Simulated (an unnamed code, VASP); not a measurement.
**TePt: VASP beside the unnamed code**

```xyz
4
Lattice="1.9816 1.1441 6.6610 -1.9816 1.1441 6.6610 0.0000 -2.2881 6.6610" Properties=species:S:1:pos:R:3 pbc="T T T"
Te    0.0000    0.0000   11.9499
Te    0.0000    0.0000    8.0332
Pt    0.0000    0.0000   17.3920
Pt    0.0000    0.0000    2.5911
```

Alike in both runs: task electric field gradients; functional PBE; k mesh 11 × 11 × 11; occupations fermi-dirac, width 0.08 eV; no spin polarisation.

```csv
,VASP,unnamed code
version,VASP 6.6.1,unnamed code
potentials or method,"VASP PAW PBE potentials, release 64 (Te, Pt)","PAW with the unnamed code's default frozen-core files, scalar-relativistic"
plane-wave cutoff (eV),520,420
valence electrons in the cell,32,68
```

The unnamed code gave:

```
pressure (GPa)                                                 : 5.0
largest component of the traceless stress (GPa)                : 0.66
rms of the force components (eV/Å)                             : 0.157
Vzz of the field gradient on the site that differs most (V/Å²) : 13.6
```

**Question.** What did VASP give for the same quantities?

**Answer.** Pressure (GPa): 4.7; largest component of the traceless stress (GPa): 0.60; rms of the force components (eV/Å): 0.147; Vzz of the field gradient on the site that differs most (V/Å²): 81.0.

Atom by atom the forces differ by 0.011 eV/Å (rms over components). With one functional, cell and mesh, what is left measures potentials, basis and numerics. The two sets of potentials don't hold the same shells in valence. The unnamed code warned: «gradients_without_spin_orbit».

Spin-orbit coupling is left out, which matters for the levels of Pt, Te.
